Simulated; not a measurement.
# CsBe2BO3F2: the band gap up the ladder of functionals

One table from this session's results is given with a row withheld; the runs are named, their logs left out.

Program: an electronic-structure code. PAW datasets, plane waves. (Simulation; spin polarisation is off.)

### The cell

The cell was relaxed beforehand with r2SCAN.

It is trigonal, R32 (No. 155); a = 4.459 Å, c = 21.345 Å in the conventional setting, 13.61 Å³ an atom. Around Cs lie 6 F at 2.97 Å; around Be lie 1 F at 1.53 Å and 3 O at 1.64 Å; around B lie 3 O at 1.37 Å; around O lie 1 B at 1.37 Å and 2 Be at 1.64 Å; around F lie 1 Be at 1.53 Å.

As a file:

```
Cs Be B O F
1.0
     2.22943    1.28716    7.11492
    -2.22943    1.28716    7.11492
     0.00000   -2.57432    7.11492
Cs Be B O F
1 2 1 3 2
Direct
  0.00000 0.00000 0.00000
  0.19252 0.19252 0.19252
  0.80748 0.80748 0.80748
  0.50000 0.50000 0.50000
  0.19210 0.50000 0.80790
  0.80790 0.19210 0.50000
  0.50000 0.80790 0.19210
  0.26428 0.26428 0.26428
  0.73572 0.73572 0.73572
```

Set-up of the first run:

input.yaml

```yaml
crystal:
  lattice:
    - [2.2294283549, 1.2871610609, 7.1149169421]
    - [-2.2294283549, 1.2871610609, 7.1149169421]
    - [0.0, -2.5743221216, 7.1149169421]
  atoms:
    - { symbol: Cs, position: [0.0, 0.0, 0.0] }
    - { symbol: Be, position: [0.1925166006, 0.1925166006, 0.1925166006] }
    - { symbol: Be, position: [0.8074833994, 0.8074833994, 0.8074833994] }
    - { symbol: B, position: [0.5, 0.5, 0.5] }
    - { symbol: O, position: [0.1920951689, 0.5, 0.8079048311] }
    - { symbol: O, position: [0.8079048311, 0.1920951689, 0.5] }
    - { symbol: O, position: [0.5, 0.8079048311, 0.1920951689] }
    - { symbol: F, position: [0.2642761578, 0.2642761578, 0.2642761578] }
    - { symbol: F, position: [0.7357238422, 0.7357238422, 0.7357238422] }
kpoints:
  mp_grid: { grid: [6, 6, 6] }
  band_path:
    path:
      - [[0.0, 0.0, 0.0], [0.5, 0.5, 0.5], [0.8115143325544, 0.1884856674456, 0.5]]
      - [[0.5, -0.1884856674456, 0.1884856674456], [0.5, 1.832578001466e-16, 2.802621153873e-17], [0.0, 0.0, 0.0], [0.3442428337228, -0.3442428337228, -2.274381187669e-17]]
      - [[0.6557571662772, 1.226870001872e-16, 0.3442428337228], [0.5, 1.375184727205e-16, 0.5], [0.0, 0.0, 0.0]]
    npoints: 10
hamiltonian:
  xc: pbe
scf:
  occupations: { method: fermi_dirac, width: 0.02 }
  n_extra_bands: 6
output:
  forces: true
  stress: true
  eigenvalues: true
```

On the command line:

```sh
dft run input.yaml --threads 2 --pin off --max-ram 20275MiB --backend cpu --events-out ev --progress --plain --runs-dir out
```

Among the steps run: PBE band path; r2SCAN; HSE06; PBE+SOC; Single point with PBE0.

One of the session's tables, all rows but one given; the rest of the session is left out.

| level | gap (eV) |
| --- | --- |
| PBE | 6.13 |
| r2SCAN | 6.68 |
| HSE06 | ? |
| PBE+SOC | 6.12 |
| PBE0 | 8.59 |

Q: Estimate the row for HSE06 from the others.

As computed: gap (eV): 7.83. In the column «gap (eV)» it lies between r2SCAN (6.68) and PBE0 (8.59).

Meshes: PBE 6×6×6, r2SCAN 6×6×6, HSE06 4×4×4, PBE+SOC 6×6×6, PBE0 4×4×4

PBE+SOC gives the least gap, 6.12 eV, and PBE0 the largest, 8.59 eV. PBE reaches 78 % of the HSE06 value, and r2SCAN 85 %. PBE0 lies 0.76 eV above HSE06, which differs from it by screening the long-range exchange.

Caveats from the session: Warnings in the runs' records: stress scf threshold loose, stress exchange threshold loose.

Time and hardware: 5 timed runs behind this (inputs of 9 atoms) needed 10 s to 1.7 min of wall time each (median 27 s), on 2 threads of AMD EPYC 7R13 (Zen 3), plus one NVIDIA H100 GPU for 3 of the runs. Among them: PBE band structure, 10 s on 2 threads; r2SCAN single point, 14 s on 2 threads; HSE06 single point, 73 s on one NVIDIA H100 GPU, with 2 threads; PBE0 single point, 1.7 min on one NVIDIA H100 GPU, with 2 threads. The times give a sense of scale, and aren't a controlled comparison. The hosts were shared with other jobs. The program was a development build.
